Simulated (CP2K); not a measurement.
Runs of CP2K 2026.2 on ZrO2. It takes space group P4_2/mnm (No. 136, tetragonal). Conventional cell: a = 4.868 Å, b = 4.868 Å, c = 3.259 Å, α = 90.00°, β = 90.00°, γ = 90.00°. Around Zr (site symmetry mmm) lie 6 O at 2.10 to 2.11 Å. O (site symmetry m2m) is surrounded by 3 Zr at 2.10 to 2.11 Å. Measurements of this composition are mostly on another form, of space group No. 14.

```tsv
level	potentials or basis	smearing	EPS_DEFAULT	NGRIDS	points a segment of the path (NPOINTS)	bands added on the path	CUTOFF of the grids	gap on the mesh (eV)	pressure (GPa)	largest force (eV/Å)
TB-mBJ	POTENTIAL_UZH Zr GTH-PBE-q12, O GTH-PBE-q6; TZVP-MOLOPT-PBE-GTH basis	fermi-dirac 0.01 eV	1.0E-9	5	8	6	850 Ry	(a)	-	-
r2SCAN	POTENTIAL_UZH Zr GTH-SCAN-q12, O GTH-SCAN-q6; TZVP-MOLOPT-SCAN-GTH basis	fermi-dirac 0.05 eV	1.0E-9	5	6	4	850 Ry	(b)	1.6	0.06
PBEsol	POTENTIAL_UZH Zr GTH-PBE-q12, O GTH-PBE-q6; TZVP-MOLOPT-PBE-GTH basis	fermi-dirac 0.0259 eV	1.0E-9	4	10	4	600 Ry	3.54	-0.2	0.06
LDA	GTH_POTENTIALS Zr GTH-PADE-q12, O GTH-PADE-q6; TZVP-MOLOPT-PBE-GTH basis	fermi-dirac 0.05 eV	1.0E-10	5	6	2	600 Ry	3.40	-7.8	0.13
```

Alike in all rows: task band structure; no spin polarisation; cell as given; k mesh 6 × 6 × 8.

Problem. Estimate the missing entries.

Solution. (a) 3.79; (b) 4.11.

Caveats: the basis of atomic orbitals isn't converged, which shifts pressures, moduli and gaps; the potentials were made for another functional, which shifts forces and pressure (some runs); this is a model potential without an energy functional, so only levels have meaning (some runs).

A k mesh can miss the band edges, and the runs leave out spin-orbit coupling on Zr.

Wall time of the runs with 6 atoms in the input: PBEsol band structure, 93 s; LDA band structure, 96 s; r2SCAN band structure, 3.3 min; TB-mBJ band structure, 4.8 min. They ran on 3 MPI ranks of Arm Neoverse N1. Launch command: `OMP_NUM_THREADS=1 mpirun -n 3 cp2k.psmp -i zro2_bands.inp -o zro2_bands.out`. The times give a sense of scale, and aren't a controlled comparison. The hosts were shared, so the times are rough.
